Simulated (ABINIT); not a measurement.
A run of ABINIT 10.8.3 (patched build) is set up as follows.

run.abi

```
# Datasets: one volume each
ndtset 7
getwfk -1
scalecart1 3*0.9795861087
scalecart2 3*0.9864848297
scalecart3 3*0.9932883884
scalecart4 3*1.0000000000
scalecart5 3*1.0066227096
scalecart6 3*1.0131594038
scalecart7 3*1.0196128224

# Pseudopotentials
pp_dirpath "./"
pseudos "Te.GGA_PBE-JTH.xml, In.GGA_PBE-JTH.xml"

# Structure
acell 3*1.0
rprim
     0.0000000000     5.8203564638     5.8203564638
     5.8203564638     0.0000000000     5.8203564638
     5.8203564638     5.8203564638     0.0000000000
ntypat 2
znucl 52 49
natom 2
typat 1 2
xred
     0.5000000000     0.5000000000     0.5000000000
     0.0000000000     0.0000000000     0.0000000000

# Plane-wave basis
ecut 462.593566 eV
pawecutdg 34.0

# k points
kptopt 1
ngkpt 8 8 8
nshiftk 1
shiftk 0.0 0.0 0.0

# Exchange and correlation
ixc 15

# Bands and occupations
nband 14
occopt 3
tsmear 0.00183747

# SCF cycle
nstep 100
tolvrs 1.0e-9

# Output
iomode 3
prtwf 1
prtden 0
prteig 0
prtebands 0
```

Potentials or basis: JTH PAW PBE v2.0.

Run with:

```console
$ abinit run.abi > log 2>&1
```

(1) What does it give for the equilibrium volume?

(2) Predict the bulk modulus.

Results:

(1) 32.19 Å³/atom (rough: see the caveat).

(2) 39 GPa (rough).

Caveat: the cutoff is too short for stress, so the log's stress isn't used; pressures at fixed basis lie under the slope of the energies; the minimum lies near or beyond the end of the volumes run; the PAW data sets were made with another functional, which shifts forces and pressure a little.

The RPBE equation of state behind this (2 atoms in its input) took 92 s of wall time on one thread of Arm Neoverse V2. The host was shared, so the time is rough.
